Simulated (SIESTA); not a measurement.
# TiSe in SIESTA: the effect of Hubbard term

Crystal: TiSe.

```
Se Ti
1.0
     3.55900    0.00000    0.00000
    -1.77950    3.08218    0.00000
     0.00000    0.00000    6.22000
Se Ti
2 2
Direct
  0.66667 0.33333 0.75000
  0.33333 0.66667 0.25000
  0.00000 0.00000 0.50000
  0.00000 0.00000 0.00000
```

Alike in all runs:

| Item | Value |
| --- | --- |
| Program | SIESTA 5.4.2 |
| Task | band structure |
| Functional | PBE |
| Potentials or basis | PseudoDojo 0.4 standard (PBE files) |
| Basis | DZP (energy shift 0.003 Ry; two zetas on semicore shells) |
| Grid cutoff | 800 Ry |
| Energy shift | 0.003 Ry |
| k mesh | 9 × 9 × 5 |
| Occupations | fermi-dirac, width 0.05 eV |
| Spin | no spin polarisation |
| Hubbard projector method | 1 |
| U from the first cycle | yes |

| Hubbard term | pressure (GPa) |
| --- | --- |
| none | ? |
| Ti d U = 2 eV | 10.8 |
| Ti d U = 4 eV | 14.5 |

Question: What does the run with Hubbard term none give?

Answer: Pressure 7.4 GPa.

Caveats: the basis of atomic orbitals isn't converged, which shifts pressures, moduli and gaps; U without spin polarisation on a metal has little footing (some runs).

Wall time of the runs with 4 atoms in the input: PBE band structure, 87 s; PBE+U band structure (2 runs), 5.5 to 12 min each. They ran on one thread of Arm Neoverse V2. Launch command of the longest: `siesta TiSe.fdf > TiSe.out 2>&1`. This isn't a like-for-like benchmark. The hosts were shared, so the times are rough.
